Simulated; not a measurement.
Trial structures of ZrSe₃: starts and ends

All numbers below come from DFT PBE, scalar-relativistic, plane waves, PAW. All cells share a 420 eV cutoff and Γ-centred k meshes spaced at most about 0.3 Å⁻¹ (about 0.25 or finer for metals, 2π included). No spin polarisation in the final relaxations.

Each guess was relaxed in cell and atoms at zero pressure, within the symmetry of its start. Temperature and zero-point effects are left out. Coordination counts Se atoms around Zr (those within 1.25 times the shortest such distance or 1.15 times the sum of covalent radii; a plus sign parts nearer from farther groups).

```
guess                   made from  start group  V start (Å³/atom)  end group  V end (Å³/atom)  coordination at the end  gap on mesh (eV)  E over the lowest end (meV/atom)
    1  a cell as deposited in COD       P2_1/m               23.9     P2_1/m             26.4                     Zr 8              0.45                                 0
    2                 random cell         P3m1               31.4      P-6m2             32.3                     Zr 6                 0                               400
    3                 random cell        Fm-3m               27.7          ?                ?                        ?                 ?                                 ?
    4                 random cell        Im-3m               31.3      Im-3m             22.3                     Zr 6                 0                               738
```

Guess 3 as it starts:

```cif
data_structure
_symmetry_space_group_name_H-M 'Fm-3m'
_symmetry_Int_Tables_number 225
_cell_length_a 7.6285
_cell_length_b 7.6285
_cell_length_c 7.6285
_cell_angle_alpha 90.000
_cell_angle_beta 90.000
_cell_angle_gamma 90.000
_cell_volume 443.94
loop_
_atom_site_label
_atom_site_type_symbol
_atom_site_symmetry_multiplicity
_atom_site_Wyckoff_symbol
_atom_site_fract_x
_atom_site_fract_y
_atom_site_fract_z
_atom_site_occupancy
Zr1 Zr 4 b 0.50000 0.00000 0.00000 1
Se1 Se 8 c 0.25000 0.25000 0.75000 1
Se2 Se 4 a 0.00000 0.00000 0.00000 1
```

Question: Predict the end of this guess and its energy over the lowest end.

Answer: It ends in the BiF3 (D0_3) type, space group Fm-3m (No. 225), with a = 6.855 Å, 20.1 Å³/atom and no gap. It lies 0.76 eV/atom over the lowest end, above guess 4 and so the highest of the set. Counting Se atoms around Zr, this end has Zr 8+6 and the lowest (guess 1) has Zr 8. The lowest (guess 1) holds Se–Se pairs (shortest 2.37 Å); in this end the shortest Se–Se distance is 2.97 Å.

```
CELL_PARAMETERS angstrom
0.00000 3.42764 3.42764
3.42764 0.00000 3.42764
3.42764 3.42764 0.00000
ATOMIC_POSITIONS crystal
Zr 0.50000 0.50000 0.50000
Se 0.75000 0.75000 0.75000
Se 0.25000 0.25000 0.25000
Se 0.00000 0.00000 0.00000
```

Energies over the elements count from the elements' standard structures at the same level, with no fitted energy shifts.

Question: Is the lowest end bound against the elements?

Answer: Yes: its formation energy is −1.071 eV/atom. Whether it is stable depends on the other phases of the system, which aren't compared here.

Weakly bound directions are ill-defined at this level, which has no dispersion term (P2_1/m), and this can change margins and order among such cells. Kohn–Sham gaps at this level usually fall short of measured ones. The reference form of Se is held partly by dispersion forces, which this level lacks. Cells relaxed within their symmetry can be saddle points. Some candidate types were left out of the draw beforehand, so a known form may be missing.

The lowest end is the one that satisfies the electron count of ZrSe₃. With one Se–Se pair per formula unit, the compound reads as Zr⁴⁺, Se²⁻ and (Se₂)²⁻: the Zr d shell is formally empty, the pair's σ* level lies above the filled Se p states, and a gap can open. The BiF₃-type end has no such pair, its shortest Se–Se distance being 2.97 Å against 2.37 Å. Three separate selenide ions would need more electrons than Zr can supply, so holes remain in the Se p band, in line with the missing gap. Its 8+6 surroundings and dense packing evidently don't make up for the lost bond.

Neither density nor coordination number alone orders the energies. The growth of the deposited cell from 23.9 to 26.4 Å³/atom probably lies mostly in the van der Waals gaps between the layers, rather than in the Zr–Se or Se–Se bonds. The energy differences don't isolate the strength of the Se–Se bond, since the Zr surroundings change as well.

Time and hardware: 4 of the runs behind this (PBE cell relaxation; inputs of 4 to 8 atoms) took 42 s to 3.9 min of wall time each, on one thread of AMD EPYC 7R43 (Zen 3). Launch command: `dft run input.yaml --threads 1 --pin off --max-ram 2560MiB --backend cpu --events-out ev --progress --plain --runs-dir out`. The hosts were shared with other jobs. The program was a development build.
